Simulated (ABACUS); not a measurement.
# GaAs (F-43m) in ABACUS: notebook, part 2 of 2

ABACUS 3.10.1. The steps go on from the part before.

## (4) Single point, PBE

INPUT

```
INPUT_PARAMETERS
suffix              GaAs
calculation         scf
basis_type          lcao
pseudo_dir          ./
orbital_dir         ./
symmetry            1
dft_functional      pbe
ecutwfc             100
pseudo_rcut         10
nspin               1
nbands              18
ks_solver           genelpa
smearing_method     fd
smearing_sigma      0.00367493
scf_thr             1e-07
scf_nmax            100
mixing_type         broyden
mixing_beta         0.7
cal_force           1
cal_stress          1
out_mul             1
```

STRU

```
ATOMIC_SPECIES
As 74.9216 As.upf
Ga 69.7230 Ga.upf

NUMERICAL_ORBITAL
As_confined-atom_7au_1s1p1d.orb
Ga_confined-atom_8au_1s1p1d.orb

LATTICE_CONSTANT
1.8897261246

LATTICE_VECTORS
0.0000000000 2.8268500000 2.8268500000
2.8268500000 0.0000000000 2.8268500000
2.8268500000 2.8268500000 0.0000000000

ATOMIC_POSITIONS
Direct

As
0.0
1
0.7500000000 0.7500000000 0.7500000000 1 1 1

Ga
0.0
1
0.0000000000 0.0000000000 0.0000000000 1 1 1
```

KPT

```
K_POINTS
0
Gamma
8 8 8 0 0 0
```

Potentials or basis: PseudoDojo NC SR 0.4.1 PBE standard, SZ LCAO (the cutoffs set its grid).

The run is started by

```bash
OMP_NUM_THREADS=1 mpirun -np 4 abacus > log
```

running log:

```text
ABACUS v3.10.1

               Atomic-orbital Based Ab-initio Computation at UStc

 ------------------------------------------------------------------------------------

 READING GENERAL INFORMATION
                           global_out_dir = OUT.GaAs/
                           global_in_card = INPUT
                               pseudo_dir = ./
                              orbital_dir = ./
                                    DSIZE = 4
                                    GSIZE = 1

 READING UNITCELL INFORMATION
                                    ntype = 2
                  lattice constant (Bohr) = 1.88973
              lattice constant (Angstrom) = 1

 READING ATOM TYPE 1
                               atom label = As
                      L=0, number of zeta = 1
                      L=1, number of zeta = 1
                      L=2, number of zeta = 1
             number of atom for this type = 1

 READING ATOM TYPE 2
                               atom label = Ga
                      L=0, number of zeta = 1
                      L=1, number of zeta = 1
                      L=2, number of zeta = 1
             number of atom for this type = 1

                        TOTAL ATOM NUMBER = 2
DIRECT COORDINATES
    atom                   x                   y                   z     mag                  vx                  vy                  vz
taud_As1            0.7500000000        0.7500000000        0.7500000000  0.0000        0.0000000000        0.0000000000        0.0000000000
taud_Ga1            0.0000000000        0.0000000000        0.0000000000  0.0000        0.0000000000        0.0000000000        0.0000000000

                          Volume (Bohr^3) = 304.884
                             Volume (A^3) = 45.1791

 Lattice vectors: (Cartesian coordinate: in unit of a_0)
                   +0            +2.82685            +2.82685
             +2.82685                  +0            +2.82685
             +2.82685            +2.82685                  +0
 Reciprocal vectors: (Cartesian coordinate: in unit of 2 pi/a_0)
            -0.176875           +0.176875           +0.176875
            +0.176875           -0.176875           +0.176875
            +0.176875           +0.176875           -0.176875
 The esolver type has been set to : ksdft_lcao

                PAO radial cut off (Bohr) = 10

 Read in pseudopotential file is As.upf
                     pseudopotential type = NC
          exchange-correlation functional = PBE
                 nonlocal core correction = 1
                        valence electrons = 15
                                     lmax = 2
                           number of zeta = 3
                     number of projectors = 6
                           L of projector = 0
[... 5 lines left out ...]
                PAO radial cut off (Bohr) = 10

 Read in pseudopotential file is Ga.upf
                     pseudopotential type = NC
          exchange-correlation functional = PBE
                 nonlocal core correction = 1
                        valence electrons = 13
                                     lmax = 2
                           number of zeta = 3
                     number of projectors = 6
                           L of projector = 0
                           L of projector = 0
                           L of projector = 1
                           L of projector = 1
                           L of projector = 2
                           L of projector = 2
     initial pseudo atomic orbital number = 18

 SETUP THE ELECTRONS NUMBER
            electron number of element As = 15
      total electron number of element As = 15
            electron number of element Ga = 13
      total electron number of element Ga = 13
            AUTOSET number of electrons:  = 28
[... 139 lines left out ...]
[... K-POINTS DIRECT COORDINATES: 29 rows ...]

           k-point number in this process = 29
       minimum distributed K point number = 29
[... stars of the k points ...]

[... K-POINTS CARTESIAN COORDINATES: 29 rows ...]

[... K-POINTS DIRECT COORDINATES: 29 rows ...]

 SETUP PLANE WAVES FOR WAVE FUNCTIONS
     energy cutoff for wavefunc (unit:Ry) = 100
              fft grid for wave functions = [ 50, 50, 50 ]
                    number of plane waves = 6423
                         number of sticks = 451

 PARALLEL PW FOR WAVE FUNCTIONS
     PROC   COLUMNS(POT)             PW
        1            113           1607
        2            113           1606
        3            113           1606
        4            112           1604
 --------------- sum -------------------
        4            451           6423

 SET NONLOCAL PSEUDOPOTENTIAL PROJECTORS
 SET NONLOCAL PSEUDOPOTENTIAL PROJECTORS
 max number of nonlocal projetors among all species is 6

 -------------------------------------------
 SELF-CONSISTENT
 -------------------------------------------

 SETUP SEARCHING RADIUS FOR PROGRAM TO SEARCH ADJACENT ATOMS
                  longest orb rcut (Bohr) = 8
   longest nonlocal projector rcut (Bohr) = 1.94
                     search radius (Bohr) = 19.9
              searching radius is (Bohr)) = 19.9
         searching radius unit is (Bohr)) = 1.89
                         PeriodicBoundary = 1
                        Radius(unit:lat0) = 10.5
                                   glayer = [ 5, 5, 5 ]
                             glayer_minus = [ 4, 4, 4 ]

Find the coordinate range of the input atom(unit:lat0).
                                  min_tau = [ -22.6, -22.6, -22.6 ]
                                  max_tau = [ 26.9, 26.9, 26.9 ]
                                BoxNumber = [ 9, 9, 9 ]

 SETUP EXTENDED REAL SPACE GRID FOR GRID INTEGRATION
                          real space grid = [ 50, 50, 50 ]
                 big cell numbers in grid = [ 10, 10, 10 ]
             meshcell numbers in big cell = [ 5, 5, 5 ]
                        extended fft grid = [ 13, 13, 13 ]
                dimension of extened grid = [ 37, 37, 37 ]
                            UnitCellTotal = 125
              Atom number in sub-FFT-grid = 2
    Local orbitals number in sub-FFT-grid = 18
                                ParaV.nnr = 5959
                                 init_chg = atomic

 LCAO ALGORITHM --------------- ION=   1  ELEC=   1--------------------------------

 Density error is 0.0274571329994
----------------------------------------------------------
     Energy           Rydberg                 eV
----------------------------------------------------------
 E_KohnSham     -365.0429006533      -4966.6634633327
 E_Harris       -365.2116115439      -4968.9588927597
 E_Fermi        0.6668966801         9.0735948268
----------------------------------------------------------
[... 58 lines left out ...]
 Density error is 7.68124604977e-08
----------------------------------------------------------
     Energy           Rydberg                 eV
----------------------------------------------------------
 E_KohnSham     -365.0476297076      -4966.7278054178
 E_KS(sigma->0) -365.0476296422      -4966.7278045275
 E_Harris       -365.0476285828      -4966.7277901140
 E_band         -22.3824635270       -304.5290392442
 E_one_elec     -191.2580372608      -2602.1990950425
 E_Hartree      113.9830328624       1550.8187222499
 E_xc           -89.4197913977       -1216.6186769795
 E_Ewald        -198.3528337807      -2698.7287538649
 E_entropy(-TS) -0.0000001309        -0.0000017807
 E_descf        0.0000000000         0.0000000000
 E_exx          0.0000000000         0.0000000000
 E_Fermi        0.6727665876         9.1534590157
----------------------------------------------------------

 charge density convergence is achieved
 final etot is -4966.7278054 eV
 EFERMI = 9.1534590157 eV

 STATE ENERGY(eV) AND OCCUPATIONS    NSPIN == 1
 1/29 kpoint (Cartesian) = 0.0000 0.0000 0.0000 (1262 pws)
       1       -26.7281     0.00390625
       2       -26.7281     0.00390625
       3       -26.7281     0.00390625
       4       -26.7092     0.00390625
       5       -26.7092     0.00390625
       6       -6.48166     0.00390625
[... 98 lines left out ...]
       5       -26.7090      0.0234375
       6       -6.49968      0.0234375
[... 10 lines left out ...]
      17        14.1125    1.97696e-45
      18        14.1125    1.97696e-45

[... levels at 23 further k points ...]

 correction force for each atom along direction 1 is -0.00983966
 correction force for each atom along direction 2 is -0.0100231
 correction force for each atom along direction 3 is -0.00578764
------------------------------------------------------------------------------------------
 TOTAL-FORCE (eV/Angstrom)
------------------------------------------------------------------------------------------
                       As1         0.0000000000         0.0000000000         0.0000000000
                       Ga1         0.0000000000         0.0000000000         0.0000000000
------------------------------------------------------------------------------------------

----------------------------------------------------------------
 TOTAL-STRESS (KBAR)
----------------------------------------------------------------
        88.8600331846         0.0000000000         0.0000000000
         0.0000000000        88.8600331846         0.0000000000
         0.0000000000        -0.0000000000        88.8600331846
----------------------------------------------------------------
 TOTAL-PRESSURE: 88.860033 KBAR

 --------------------------------------------
 !FINAL_ETOT_IS -4966.7278054178441380 eV
 --------------------------------------------
```

These settings aren't checked as converged: the numbers below hold their error.

What came out:

```
Free energy            : -4966.7278 eV
Pressure               : 8.9 GPa
Band gap on the k mesh : 0.82 eV, direct
Mulliken charges       : As -0.21; Ga +0.21 e
```

Caveat: the atomic orbitals were generated for these runs and aren't a published set; Mulliken charges move with the basis; the basis of atomic orbitals isn't converged, which shifts pressures, moduli and gaps.

## (5) Comparison with measurements

Step 2. Against the measured gap of GaAs, 1.418 eV (direct; 300 K; “Evidence of valence band perturbations in GaAsN/GaAs(001): A combined variable-angle spectroscopic ellipsometry and modulated photoreflectance investigation”, 2008, arxiv:0805.2212), the calculated 0.68 eV is off by -0.73 eV. 3 values of this kind are on record (1.412 to 1.51 eV); this one was drawn at random among those near their median, those with a stated uncertainty first. Spin-orbit coupling on As, Ga is left out. The value is that of PBE in an atomic basis (PseudoDojo NC SR 0.4.1 PBE standard, DZP LCAO (the cutoffs set its grid)), whose error adds to the functional's, on a finite k mesh, which can miss the band edges, without temperature or zero-point motion. Semilocal functionals fall short of measured gaps as a rule.
